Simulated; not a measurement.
Layered crystal of TaSe₂, relaxed:

```cif
data_structure
_symmetry_space_group_name_H-M 'P6_3/mmc'
_symmetry_Int_Tables_number 194
_cell_length_a 3.4253
_cell_length_b 3.4253
_cell_length_c 12.3634
_cell_angle_alpha 90.000
_cell_angle_beta 90.000
_cell_angle_gamma 120.000
_cell_volume 125.62
loop_
_atom_site_label
_atom_site_type_symbol
_atom_site_symmetry_multiplicity
_atom_site_Wyckoff_symbol
_atom_site_fract_x
_atom_site_fract_y
_atom_site_fract_z
_atom_site_occupancy
Ta1 Ta 2 b 0.00000 0.00000 0.25000 1
Se1 Se 4 f 0.33333 0.66667 0.11426 1
```

These are results of DFT PBE+D3(BJ), scalar-relativistic, plane waves, PAW, not measurements. Plane waves to 420 eV, a k mesh through Γ of 12×12×4 on the computed 6-atom cell and Gaussian smearing (0.10 eV); no spin polarisation.

Q: What does it cost to take out one layer and relax it free-standing?

A: 37.9 meV/Å² (128 meV/atom). The layer's area changes by +0.7 %. The layer is isolated along c and computed on a 15×15×1 mesh.

Gaps are read on the k meshes alone.

Spin-orbit coupling is left out, which matters for the bands of heavy elements. Spin polarisation was left out, and a magnetic state may lie lower.

Time and hardware: of two of the runs behind this (PBE+D3(BJ) cell relaxation; inputs of 3 to 6 atoms), the shorter took 2.8 min of wall time and the longer 3.6 min, on one thread of Intel Xeon Platinum 8259CL (Skylake/Cascade Lake), where recorded. Some hosts were shared with other jobs. The program was a development build.
